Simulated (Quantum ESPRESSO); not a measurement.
Wanted: the native input for a Quantum ESPRESSO 7.5 run.

```yaml
Task: band structure
Functional: PBEsol
Potentials_or_basis: PseudoDojo 0.4 FR PBEsol standard
Cutoff: 1197 eV
Density_cutoff: 4789 eV
k_mesh: 9 × 9 × 8
Occupations: fermi-dirac, width 0.05 eV
Spin: spin-orbit coupling, no magnetisation
Mixing_beta: 0.5
Most_SCF_iterations: 120
SCF_threshold: 4e-10 Ry
```

TiRh:

```
CELL_PARAMETERS angstrom
2.98800 0.00000 0.00000
0.00000 2.98800 0.00000
0.00000 0.00000 3.35000
ATOMIC_POSITIONS crystal
Rh 0.00000 0.00000 0.00000
Ti 0.50000 0.50000 0.50000
```

One way to write it, as run:

pw.in

```
&CONTROL
  calculation = 'scf'
  prefix = 'pwscf'
  outdir = './tmp'
  pseudo_dir = './pseudo'
  tprnfor = .true.
  tstress = .true.
  disk_io = 'low'
/
&SYSTEM
  ibrav = 0
  celldm(1) = 8
  nat = 2
  ntyp = 2
  ecutwfc = 88
  nbnd = 44
  occupations = 'smearing'
  smearing = 'fd'
  degauss = 0.00367493
  noncolin = .true.
  lspinorb = .true.
/
&ELECTRONS
  conv_thr = 4d-10
  electron_maxstep = 120
  mixing_beta = 0.5
/
ATOMIC_SPECIES
Rh   102.9055 Rh.upf
Ti    47.8670 Ti.upf
CELL_PARAMETERS alat
  0.7058127075477   0.0000000000000   0.0000000000000
  0.0000000000000   0.7058127075477   0.0000000000000
  0.0000000000000   0.0000000000000   0.7913228146870
ATOMIC_POSITIONS crystal
Rh     0.0000000000    0.0000000000    0.0000000000
Ti     0.5000000000    0.5000000000    0.5000000000
K_POINTS automatic
9 9 8 0 0 0
```

bands.in

```
&CONTROL
  calculation = 'bands'
  prefix = 'pwscf'
  outdir = './tmp'
  pseudo_dir = './pseudo'
  disk_io = 'low'
  verbosity = 'high'
/
&SYSTEM
  ibrav = 0
  celldm(1) = 8
  nat = 2
  ntyp = 2
  ecutwfc = 88
  nbnd = 44
  occupations = 'smearing'
  smearing = 'fd'
  degauss = 0.00367493
  noncolin = .true.
  lspinorb = .true.
/
&ELECTRONS
  conv_thr = 1d-08
  electron_maxstep = 120
  mixing_beta = 0.5
  diago_full_acc = .true.
  startingwfc = 'random'
/
ATOMIC_SPECIES
Rh   102.9055 Rh.upf
Ti    47.8670 Ti.upf
CELL_PARAMETERS alat
  0.7058127075477   0.0000000000000   0.0000000000000
  0.0000000000000   0.7058127075477   0.0000000000000
  0.0000000000000   0.0000000000000   0.7913228146870
ATOMIC_POSITIONS crystal
Rh     0.0000000000    0.0000000000    0.0000000000
Ti     0.5000000000    0.5000000000    0.5000000000
K_POINTS crystal
60
 0.0000000000  0.0000000000  0.0000000000 1
 0.0000000000  0.1000000000  0.0000000000 1
 0.0000000000  0.2000000000  0.0000000000 1
 0.0000000000  0.3000000000  0.0000000000 1
 0.0000000000  0.4000000000  0.0000000000 1
 0.0000000000  0.5000000000  0.0000000000 1
 0.1000000000  0.5000000000  0.0000000000 1
 0.2000000000  0.5000000000  0.0000000000 1
 0.3000000000  0.5000000000  0.0000000000 1
 0.4000000000  0.5000000000  0.0000000000 1
 0.5000000000  0.5000000000  0.0000000000 1
 0.4375000000  0.4375000000  0.0000000000 1
 0.3750000000  0.3750000000  0.0000000000 1
 0.3125000000  0.3125000000  0.0000000000 1
 0.2500000000  0.2500000000  0.0000000000 1
 0.1875000000  0.1875000000  0.0000000000 1
 0.1250000000  0.1250000000  0.0000000000 1
 0.0625000000  0.0625000000  0.0000000000 1
 0.0000000000  0.0000000000  0.0000000000 1
 0.0000000000  0.0000000000  0.1000000000 1
 0.0000000000  0.0000000000  0.2000000000 1
 0.0000000000  0.0000000000  0.3000000000 1
 0.0000000000  0.0000000000  0.4000000000 1
 0.0000000000  0.0000000000  0.5000000000 1
 0.0000000000  0.0833333333  0.5000000000 1
 0.0000000000  0.1666666667  0.5000000000 1
 0.0000000000  0.2500000000  0.5000000000 1
 0.0000000000  0.3333333333  0.5000000000 1
 0.0000000000  0.4166666667  0.5000000000 1
 0.0000000000  0.5000000000  0.5000000000 1
 0.0833333333  0.5000000000  0.5000000000 1
 0.1666666667  0.5000000000  0.5000000000 1
 0.2500000000  0.5000000000  0.5000000000 1
 0.3333333333  0.5000000000  0.5000000000 1
 0.4166666667  0.5000000000  0.5000000000 1
 0.5000000000  0.5000000000  0.5000000000 1
 0.4500000000  0.4500000000  0.5000000000 1
 0.4000000000  0.4000000000  0.5000000000 1
 0.3500000000  0.3500000000  0.5000000000 1
 0.3000000000  0.3000000000  0.5000000000 1
 0.2500000000  0.2500000000  0.5000000000 1
 0.2000000000  0.2000000000  0.5000000000 1
 0.1500000000  0.1500000000  0.5000000000 1
 0.1000000000  0.1000000000  0.5000000000 1
 0.0500000000  0.0500000000  0.5000000000 1
 0.0000000000  0.0000000000  0.5000000000 1
 0.0000000000  0.5000000000  0.0000000000 1
 0.0000000000  0.5000000000  0.0833333333 1
 0.0000000000  0.5000000000  0.1666666667 1
 0.0000000000  0.5000000000  0.2500000000 1
 0.0000000000  0.5000000000  0.3333333333 1
 0.0000000000  0.5000000000  0.4166666667 1
 0.0000000000  0.5000000000  0.5000000000 1
 0.5000000000  0.5000000000  0.0000000000 1
 0.5000000000  0.5000000000  0.0833333333 1
 0.5000000000  0.5000000000  0.1666666667 1
 0.5000000000  0.5000000000  0.2500000000 1
 0.5000000000  0.5000000000  0.3333333333 1
 0.5000000000  0.5000000000  0.4166666667 1
 0.5000000000  0.5000000000  0.5000000000 1
```

Potentials or basis: PseudoDojo 0.4 FR PBEsol standard.

Launch:

```console
$ OMP_NUM_THREADS=1 mpirun -n 2 pw.x -nk 2 -in pw.in > pw.out
$ OMP_NUM_THREADS=1 mpirun -n 2 pw.x -nk 2 -in bands.in > bands.out
```

Results of the run:

* Pressure: -6.3 GPa
* Band gap on the k mesh: none (metal or under the smearing width)

Wall time 4.7 min on 2 MPI ranks on Arm Neoverse V1, on a shared host, peak memory 0.5 GiB a rank.
